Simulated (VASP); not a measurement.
# HfS2 (P-3m1) in VASP: further runs, part 2 of 2

VASP 6.6.1. Earlier steps stand in the parts before.

**4. Atomic charges, PBEsol**

Input file INCAR:

```
SYSTEM = HfS2
PREC = Accurate
ENCUT = 520
EDIFF = 1E-6
ISMEAR = 0
SIGMA = 0.02
LREAL = .False.
LASPH = .True.
NELM = 100
ALGO = Normal
ISIF = 2
LWAVE = .False.
LCHARG = .True.
GGA = PS
LORBIT = 11
LELF = .True.
LVHAR = .True.
```

Input file KPOINTS:

```
regular mesh
0
Gamma
  8 8 5
  0 0 0
```

Input file POSCAR:

```
HfS2
1.0
    3.6396641800      0.0000000000      0.0000000000
   -1.8198320900      3.1520416411      0.0000000000
    0.0000000000      0.0000000000      6.0555624700
Hf S
1 2
Direct
    0.0000000000      0.0000000000      0.0000000000
    0.3333333333      0.6666666667      0.2360479500
    0.6666666667      0.3333333333      0.7639520500
```

Potentials or basis: VASP PAW PBE potentials, release 64 (Hf_pv, S).

Started as:

```bash
> cat potpaw_PBE.64/Hf_pv/POTCAR potpaw_PBE.64/S/POTCAR > POTCAR
> mpirun -np 1 vasp_std > vasp.out
```

OUTCAR:

```text
SYSTEM = HfS2
   PREC = Accurate
   ENCUT = 520
   EDIFF = 1E-6
   ISMEAR = 0
   LREAL = .False.
   LASPH = .True.
   NELM = 100
   ISIF = 2
   GGA = PS
   LORBIT = 11

 ion  position               nearest neighbor table
   1  0.000  0.000  0.000-   2 2.54   3 2.54   2 2.54   3 2.54   3 2.54   2 2.54
   2  0.333  0.667  0.236-   1 2.54   1 2.54   1 2.54
   3  0.667  0.333  0.764-   1 2.54   1 2.54   1 2.54

  LATTYP: Found a hexagonal cell.
 ALAT       =     3.6396641800
 C/A-ratio  =     1.6637695596

  Lattice vectors:

 A1 = (   3.6396641800,   0.0000000000,   0.0000000000)
 A2 = (  -1.8198320900,   3.1520416411,   0.0000000000)
 A3 = (   0.0000000000,   0.0000000000,   6.0555624700)

Analysis of symmetry for initial positions (statically):
=====================================================================
 Subroutine PRICEL returns:
 Original cell was already a primitive cell.

 Routine SETGRP: Setting up the symmetry group for a
 hexagonal supercell.

 Subroutine GETGRP returns: Found 12 space group operations
 (whereof 12 operations were pure point group operations)
 out of a pool of 24 trial point group operations.

The static configuration has the point symmetry D_3d.

Analysis of symmetry for dynamics (positions and initial velocities):
=====================================================================
 Subroutine PRICEL returns:
 Original cell was already a primitive cell.

 Routine SETGRP: Setting up the symmetry group for a
 hexagonal supercell.

 Subroutine GETGRP returns: Found 12 space group operations
 (whereof 12 operations were pure point group operations)
 out of a pool of 24 trial point group operations.

The dynamic configuration has the point symmetry D_3d.

 Subroutine INISYM returns: Found 12 space group operations
 (whereof 12 operations are pure point group operations),
 and found     1 'primitive' translations

----------------------------------------------------------------------------------------
[... 138 lines left out ...]
  ext. energy  EPLUGINS =         0.00000000
  ---------------------------------------------------
  free energy    TOTEN  =       -24.04905108 eV

  energy without entropy =      -24.04905108  energy(sigma->0) =      -24.04905108

 E-fermi :   2.9603     XC(G=0):  -9.6015

 val. band max:        2.7891281219   @ k =   0.1250  -0.0000   0.0000
 cond. band min:       3.9221099541   @ k =   0.5000  -0.0000   0.4000
 fundamental gap:      1.1329818322
 Fermi energy:         2.9602811835

 k-point     1 :       0.0000    0.0000    0.0000
  band No.  band energies     occupation
      1     -27.8521      2.00000
      2     -27.7373      2.00000
      3     -27.7373      2.00000
      4     -10.1956      2.00000
      5      -8.5213      2.00000
      6      -1.8079      2.00000
      7       0.0352      2.00000
      8       0.0352      2.00000
      9       2.7239      2.00000
     10       2.7609      2.00000
     11       2.7609      2.00000
     12       4.7534      0.00000
     13       4.7534      0.00000
     14       5.4222      0.00000
[... 401 lines left out ...]
      2     -27.8201      2.00000
      3     -27.8128      2.00000
      4      -8.7769      2.00000
      5      -8.6788      2.00000
      6      -1.2882      2.00000
      7      -0.7307      2.00000
      8      -0.0181      2.00000
      9       0.4877      2.00000
     10       0.7119      2.00000
     11       1.5478      2.00000
     12       5.2873      0.00000
     13       5.9205      0.00000
     14       6.7592      0.00000
     15       8.0750      0.00000

 [... further k-points ...]

------------------------ aborting loop because EDIFF is reached ----------------------------------------

  FORCE on cell =-STRESS in cart. coord.  units (eV):
  Direction    XX          YY          ZZ          XY          YZ          ZX
  --------------------------------------------------------------------------------------
  -------------------------------------------------------------------------------------
  Total       -1.0925544     -1.0925544     -0.3175440      0.0000000     -0.0000000      0.0000000
  in kB      -25.1968294    -25.1968294     -7.3232989      0.0000000     -0.0000000      0.0000000
  external PRESSURE =     -19.2389859 kB  Pullay stress =       0.0000000 kB

 VOLUME and BASIS-vectors are now :
 -----------------------------------------------------------------------------
  energy-cutoff  :      520.00
  volume of cell :       69.47
      direct lattice vectors                 reciprocal lattice vectors
     3.639664180  0.000000000  0.000000000     0.274750623  0.158627346  0.000000000
    -1.819832090  3.152041641  0.000000000     0.000000000  0.317254692  0.000000000
     0.000000000  0.000000000  6.055562470     0.000000000  0.000000000  0.165137426

 POSITION                                       TOTAL-FORCE (eV/Angst)
 -----------------------------------------------------------------------------------
      0.00000      0.00000      0.00000        -0.000000      0.000000      0.000000
     -0.00000      2.10136      1.42940         0.000000     -0.000000     -0.067244
      1.81983      1.05068      4.62616        -0.000000      0.000000      0.067244
 -----------------------------------------------------------------------------------
    total drift:                                0.000000     -0.000000     -0.000000

  FREE ENERGIE OF THE ION-ELECTRON SYSTEM (eV)
  ---------------------------------------------------
  free  energy   TOTEN  =       -24.0490510775 eV

  energy  without entropy=      -24.0490510775  energy(sigma->0) =      -24.04905108

 total charge

# of ion       s       p       d       tot
------------------------------------------
    1        0.312   6.533   1.452   8.297
    2        1.335   2.407   0.000   3.743
    3        1.335   2.407   0.000   3.743
--------------------------------------------------
tot          2.983  11.348   1.452  15.782
```

Run time: 70 s. Hardware: 1 thread of Intel Xeon Platinum 8175M at 2.50GHz (Skylake/Cascade Lake), shared host; peak memory 0.2 GiB.

Results:

```yaml
Free_energy: -24.0491 eV
Pressure: -1.9 GPa
Largest_force: 0.067 eV/Å
Band_gap_on_the_k_mesh: 1.13 eV, indirect (least direct gap 1.85 eV)
Valence_electrons_inside_the_program's_atomic_spheres: Hf 8.30; S 3.74
```

Forces in eV/Å, atoms in the order of the input:
```
Hf   0.000  0.000  0.000
S    0.000  0.000 -0.067
S    0.000  0.000  0.067
```

Stress tensor (GPa, compression positive):
```
-2.52  0.00  0.00
 0.00 -2.52  0.00
 0.00  0.00 -0.73
```

Levels at points of the mesh, in eV from the valence-band top:
| k point | band 9 | band 10 | band 11 | band 12 | band 13 | band 14 |
| --- | --- | --- | --- | --- | --- | --- |
| (0.00, 0.00, 0.00) | -0.07 | -0.03 | -0.03 | 1.96 | 1.96 | 2.63 |
| (0.50, 0.00, 0.00) | -2.41 | -1.77 | -1.24 | 1.26 | 4.01 | 4.01 |

Caveat: the PAW data sets were made with another functional, which shifts forces and pressure a little; spin-orbit coupling is left out, which moves the levels of the heavy elements; an odd mesh through Γ misses points on the zone boundary, where band edges often lie; this functional lacks dispersion, which binds the layers, so the pressure and a relaxed spacing across them are unreliable.

**5. The reference run**

An earlier run on the cell as given: functional PBEsol; potentials or basis VASP PAW PBE potentials, release 64 (Hf_pv, S); cutoff 520 eV; k mesh 8 × 8 × 5; occupations fermi-dirac, width 0.05 eV; no spin polarisation.

- Pressure: -1.9 GPa
- Largest force: 0.067 eV/Å
- Band gap on the k mesh: 1.13 eV, indirect (least direct gap 1.85 eV)

**6. Summary**

```tsv
task	level	potentials or basis	cell	cutoff (eV)	smearing	optimiser	ladder	gap on the mesh (eV)	pressure (GPa)	largest force (eV/Å)
single point	PBE	VASP PAW PBE potentials, release 64 (Hf, S)	as given	500	gaussian 0.02 eV	-	-	1.20	0.9	0.12
relaxation of cell and atoms	LDA	VASP PAW LDA potentials, release 64 (Hf_pv, S)	relaxed from: volume scaled by 0.96	600	fermi-dirac 0.05 eV	FIRE	-	0.64	0.1	0.01
atomic charges	PBEsol	VASP PAW PBE potentials, release 64 (Hf_pv, S)	as given	520	gaussian 0.02 eV	-	-	1.13	-1.9	0.07
single point	PBEsol	VASP PAW PBE potentials, release 64 (Hf_pv, S)	as given	520	fermi-dirac 0.05 eV	-	free	1.13	-1.9	0.07
```

Alike in all rows: no spin polarisation; k mesh 8 × 8 × 5.

Caveats: spin-orbit coupling is left out, which moves the levels of the heavy elements; an odd mesh through Γ misses points on the zone boundary, where band edges often lie; this functional lacks dispersion, which binds the layers, so the pressure and a relaxed spacing across them are unreliable (some runs); the PAW data sets were made with another functional, which shifts forces and pressure a little (some runs).

Absolute energies hang on the potentials; compare differences alone.

**7. How close it comes**

Step 2. The gap isn't set beside the measured one, since this odd mesh misses points on the zone boundary.

Step 4. The gap isn't set beside the measured one, since this odd mesh misses points on the zone boundary.
